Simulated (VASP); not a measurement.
# MoW: equation of state with PBEsol

MoW:

```
W Mo
1.0
     1.57928   -2.23430    0.00000
     1.57928    2.23430    0.00000
     0.00000    0.00000    4.48659
W Mo
1 1
Direct
  0.50000 0.50000 0.50000
  0.00000 0.00000 0.00000
```

The cell comes from a database or a generator and needn't be the stable form of this composition.

- Program: VASP 6.6.1
- Task: equation of state
- Functional: PBEsol
- Potentials or basis: VASP PAW PBE potentials, release 64 (W_sv, Mo_sv)
- Cutoff: 520 eV
- k mesh: 10 × 10 × 6
- Occupations: fermi-dirac, width 0.05 eV
- Spin: no spin polarisation
- Ladder: free
- Further INCAR settings: ALGO = Normal; EDIFF = 1e-07; NBANDS = 21

| Quantity | Value |
| --- | --- |
| Equilibrium volume | 15.56 Å³/atom |
| Bulk modulus at fixed shape and positions | 302 GPa |
| Pressure derivative of the bulk modulus | 4.2 |

Energy against volume, from the lowest point:
| volume (Å³/atom) | energy (meV/atom) |
| --- | --- |
| 14.881 | 29.85 |
| 15.198 | 8.09 |
| 15.515 | 0.00 |
| 15.831 | 4.25 |
| 16.148 | 19.59 |
| 16.465 | 44.89 |
| 16.781 | 79.15 |

All runs of the series together: 3 min on 1 thread of Intel(R) Xeon(R) 6975P-C (Granite Rapids), on a shared host.

Caveat: the cell was scaled at fixed shape and fractional positions, which overstates the stiffness of a crystal with free parameters, most of all of layers and chains; the PAW data sets were made with another functional, which shifts forces and pressure a little. Spin-orbit coupling is left out, which matters for the levels of W.
